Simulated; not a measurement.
Crystal: SnAu (Yuanjiangite).

```
CELL_PARAMETERS angstrom
4.31400 0.00000 0.00000
-2.15700 3.73603 0.00000
0.00000 0.00000 5.51200
ATOMIC_POSITIONS crystal
Au 0.00000 0.00000 0.50000
Au 0.00000 0.00000 0.00000
Sn 0.66667 0.33333 0.75000
Sn 0.33333 0.66667 0.25000
```

- Program: an electronic-structure code
- Task: relaxation of cell and atoms
- Functional: revPBE
- Dispersion: D3(BJ)
- Potentials or basis: built-in PAW
- Cutoff: 420 eV (not typed: the program's choice for these potentials)
- k mesh: 7 × 7 × 5
- Occupations: fermi-dirac, width 0.05 eV
- Spin: no spin polarisation

At the start: volume 22.21 Å³/atom.

**Question.** Where does the relaxation end?

**Answer.** It ends after 5 steps and the volume is 22.48 Å³/atom (+1.2 %); space group P6_3/mmc (No. 194, to 0.05 Å).

The path:
```csv
step,energy change (eV),largest force (eV/Å),volume (Å³)
1,0.0000,0.0000,88.84
2,-0.0024,0.0000,91.38
3,-0.0100,0.0000,90.04
4,-0.0101,0.0000,89.94
5,-0.0106,0.0000,89.94
```

Final structure:
```yaml
crystal:
  lattice:
    - [4.30607, 0.00000, 0.00000]
    - [-2.15303, 3.72916, 0.00000]
    - [0.00000, 0.00000, 5.60063]
  atoms:
    - { symbol: Au, position: [0.00000, 0.00000, 0.50000] }
    - { symbol: Au, position: [0.00000, 0.00000, 0.00000] }
    - { symbol: Sn, position: [0.66667, 0.33333, 0.75000] }
    - { symbol: Sn, position: [0.33333, 0.66667, 0.25000] }
```

Caveat: the plane-wave basis is chosen anew once the cell has moved, so the energies of steps on either side of that aren't comparable; the PAW data sets come from PBE, with cores solved anew for the run's functional, which leaves a small shift of forces and pressure.

Run time: the revPBE+D3(BJ) cell relaxation behind this (4 atoms in its input) took 9.1 s on 2 threads of AMD EPYC 7R43 (Zen 3), with a peak memory of 0.46 GiB. The command was `dft run input.yaml --threads 2 --pin off --max-ram 5632MiB --backend cpu --events-out ev --progress --plain --runs-dir out`. The host was shared, so the time is rough. The program was a development build.
